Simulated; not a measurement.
HgTe: equilibrium cell

Method: plane-wave DFT with PAW (420 eV, 500 eV for r²SCAN). Each run relaxes cell and atoms to zero pressure from this start:

```
Hg Te
1.0
     4.65544    0.00000    0.00000
    -2.32772    4.03173    0.00000
     0.00000    0.00000   10.42319
Hg Te
3 3
Direct
  0.31614 0.31614 0.00000
  0.00000 0.68386 0.66667
  0.68386 0.00000 0.33333
  0.48557 0.48557 0.50000
  0.00000 0.51443 0.16667
  0.51443 0.00000 0.83333
```

- Γ-centred k-mesh: 6×6×4
- occupation rule: Gaussian smearing, 0.02 eV
- spin treatment: unpolarised

Lengths are those of the conventional cell, space group P3_121.

```json
{"functional": "LDA", "a (Å)": "4.436", "c (Å)": "10.068", "volume (Å³/atom)": "28.60", "gap on mesh (eV)": "0.34"}
{"functional": "PBEsol", "a (Å)": "4.513", "c (Å)": "10.157", "volume (Å³/atom)": "29.85", "gap on mesh (eV)": "0.35"}
{"functional": "PBE", "a (Å)": "4.726", "c (Å)": "10.416", "volume (Å³/atom)": "33.57", "gap on mesh (eV)": "0.60"}
```

**Question.** What does r2SCAN give?

**Answer.** It gives:

| functional | a (Å) | c (Å) | volume (Å³/atom) | gap on mesh (eV) |
| --- | --- | --- | --- | --- |
| r2SCAN | 4.676 | 10.384 | 32.77 | 0.96 |

This form isn't the usual stable structure of the compound.

Cost: 4 runs of about 6.8 core-minutes in all, on Intel Xeon 6975P-C (Granite Rapids) (shared hosts).